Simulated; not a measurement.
## How far is PAW off for LiCrS2?

```
Li Cr S
1.0
     3.45600    0.00000    0.00000
    -1.72800    2.99298    0.00000
     0.00000    0.00000    6.02000
Li Cr S
1 1 2
Direct
  0.00000 0.00000 0.50000
  0.00000 0.00000 0.00000
  0.33333 0.66667 0.22470
  0.66667 0.33333 0.77530
```

Atoms are numbered in the order listed.

The conventional cell has a = 3.456 Å, b = 3.456 Å, c = 6.020 Å, α = 90.00°, β = 90.00°, γ = 120.00°. Li (atom 1) has 6 S at 2.59 Å as nearest neighbours. Cr (atom 2) is surrounded by 6 S at 2.41 Å. S (atom 3) has 3 Cr at 2.41 Å and 3 Li at 2.59 Å as nearest neighbours.

The cell is COD entry 4344371, as deposited and not checked against the literature; nothing was relaxed.

Other magnetic orders may lie lower; this is the state that the run reached.

All numbers are computed: DFT, PBE, PAW with the program's default frozen-core files, scalar-relativistic; DFT, PBE, all-electron PAW with datasets made for the crystal, scalar-relativistic; DFT, PBE, all-electron LAPW, scalar-relativistic.

For PAW: a Γ-centred 14×14×7 k mesh, Fermi–Dirac smearing of 0.03 eV, cutoff 420 eV, spin-polarised from start moments Cr2 3 μB. The crystal-made all-electron datasets (AE datasets) take a cutoff of 280 eV at this cell. LAPW targets a basis error of 1 meV/atom. The runs share mesh, smearing and spin set-up. Plane-wave (PAW) pressures include the program's estimate of the Pulay term.

Stress and pressure are positive in compression.

Levels count from the top of the valence band.

```
                              quantity     PAW  AE datasets    LAPW
                        pressure (GPa)    1.31         1.30    1.30
                       stress xx (GPa)    2.17         2.16    2.16
                       stress zz (GPa)   -0.42        -0.41   -0.41
                 force on S3, z (eV/Å)  -0.105       -0.105  -0.105
                         band gap (eV)   0.645        0.660   0.660
               moment of the cell (μB)   3.000        3.000   3.000
highest filled spin-up level at L (eV)  -0.538       -0.539  -0.539
  lowest empty spin-up level at L (eV)   1.782        1.802   1.802
highest filled spin-up level at K (eV)  -0.348       -0.349  -0.349
  lowest empty spin-up level at K (eV)   1.136        1.160   1.160
highest filled spin-up level at Γ (eV)  -0.406       -0.401  -0.400
  lowest empty spin-up level at Γ (eV)   2.231        2.248   2.248
 field gradient Vzz at Cr2 (10²¹ V/m²)    0.86         0.91       –
  field gradient Vzz at S3 (10²¹ V/m²)   -0.95        -0.96       –
```

PAW's pressure differs from the LAPW value by about 0.01 GPa or less.

Timing: 3 timed runs behind this (inputs of 4 atoms) took 41 to 98 s of wall time each, on one thread (processor not recorded). The program was a development build.
